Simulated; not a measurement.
How much do the gradients of Ba₃V₂O₈ depend on the method?

Cell: an entry of the Crystallography Open Database (COD) whose atoms were relaxed with PBE, the cell held.

Space group R-3m:H (No. 166); a = 5.7907, c = 21.3210 Å, γ = 120.00°.

```
site  Wyckoff  site symmetry       x       y       z
 Ba1       3a            -3m  0.0000  0.0000  0.0000
 Ba2       6c             3m  0.0000  0.0000  0.2053
   V       6c             3m  0.0000  0.0000  0.4071
  O6       6c             3m  0.0000  0.0000  0.3270
  O8      18h             .m  0.1619  0.8381  0.5657
```

One atom of each set is listed; the run and its k-mesh use a cell of 13 atoms with edges of 7.85, 7.85, 7.85 Å.

First run. Method: Kohn–Sham DFT, PBE, plane waves and PAW, scalar-relativistic, 420 eV cutoff, Γ-centred 4×4×4 k-points, Fermi–Dirac smearing 0.02 eV.

```csv
site,V_zz (10²¹ V/m²),η
Ba1,-20.1,0.00
Ba2,-10.38,0.00
V,-0.86,0.00
O6,0.60,0.00
O8,-1.76,0.16
```

Second run. The same atoms and settings, except that the functional is r2SCAN and the cutoff is 500 eV.

(1) Given the first result, estimate the second.

Results:

(1) 

```csv
site,V_zz,η,change of V_zz
Ba1,-20.9,0.00,-0.79
Ba2,-10.68,0.00,-0.30
V,-0.85,0.00,+0.01
O6,0.75,0.00,+0.15
O8,-1.89,0.37,-0.13
```

The largest change of V_zz is on Ba1, from -20.1 to -20.9. In per cent, |V_zz| changes by +3 to +4 on Ba, -1 on V, +7 to +25 on O (all sites that start above 0.5). Where |V_zz| stays above 0.1, η moves most on O8, from 0.16 to 0.37.

Without spin–orbit coupling (the program notes it for Ba) the gradients can shift by some per cent, and by up to a factor of two, as the program warns.
For the second run: The largest force is 0.4 eV/Å, so the atoms aren't at the calculated equilibrium and relaxing them would move these values.

Timing: of two timed runs behind this (inputs of 13 atoms), the shorter needed 35 s of wall time and the longer 88 s, on one thread of Intel Xeon Platinum 8488C (Sapphire Rapids). Launch command: `dft run input.yaml --threads 1 --pin off --max-ram 2560MiB --backend cpu --events-out ev --progress --plain --runs-dir out`. The hosts were shared, and the program was a development build.
